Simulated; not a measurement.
# Field gradients against strain in BaGaGeH

```
CELL_PARAMETERS angstrom
4.37580 0.00000 0.00000
-2.18790 3.78955 0.00000
0.00000 0.00000 5.26870
ATOMIC_POSITIONS crystal
Ba 0.33333 0.66667 0.00000
Ga 0.00000 0.00000 0.55060
Ge 0.66667 0.33333 0.44630
H 0.00000 0.00000 0.88300
```

Atom numbers follow the list: Ba1, Ga2, Ge3, H4.

The geometry is COD entry 4124024, unchecked; take it as a test cell.

Computed with an electronic-structure code, DFT, PBEsol, all-electron PAW with datasets made for the crystal, scalar-relativistic.

Numerical set-up: a Γ-centred 8×8×6 k mesh, Fermi–Dirac smearing of 0.02 eV, cutoff 360 eV (chosen by the program for this cell), no spin polarisation.

The strain is applied along the Cartesian axes of the cell as listed (γ is the engineering shear, twice εxy = εyz = εzx). Fractional coordinates are held (clamped ions).

The columns are Cartesian components of the electric field gradient at the nuclei, in 10²¹ V/m².

Spin–orbit coupling is left out, which moves gradients at and beside heavy atoms by some per cent and at worst by a factor of two.

Only quantities that a quadratic follows smoothly over the whole series are listed; rougher ones are left out.

```tsv
γ	Vxy at Ba1	Vxy at Ga2	Vxy at Ge3
-0.0200	0.42	-0.26	-0.34
0.0000	0.00	0.00	0.00
0.0100	-0.21	0.13	0.17
0.0200	-0.43	0.27	0.35
```

Fit the series and give the gradient–strain slopes.

Least-squares fits y = p0 + p1 x + p2 x² to the rows give Vxy at Ba1: p1 = -21.2, p2 = -16; Vxy at Ga2: p1 = 13.2, p2 = 16; Vxy at Ge3: p1 = 17.2, p2 = 16. The slopes p1 are in 10²¹ V/m² per unit strain, for clamped ions.

One run, at γ = -0.0100, is withheld. Predict its row.

The fits give 0.21, -0.13, -0.17; the run gave 0.21, -0.12, -0.16.

Timing: 5 timed runs behind this (inputs of 4 atoms) took 76 s to 1.8 min of wall time each (median 94 s), on one thread of Arm Neoverse V2 or Intel Xeon 6975P-C (Granite Rapids). Launch command: `dft run input.yaml --threads 1 --pin off --max-ram 4096MiB --backend cpu --events-out ev --progress --plain --runs-dir out`. The hosts were shared with other jobs. The program was a development build.
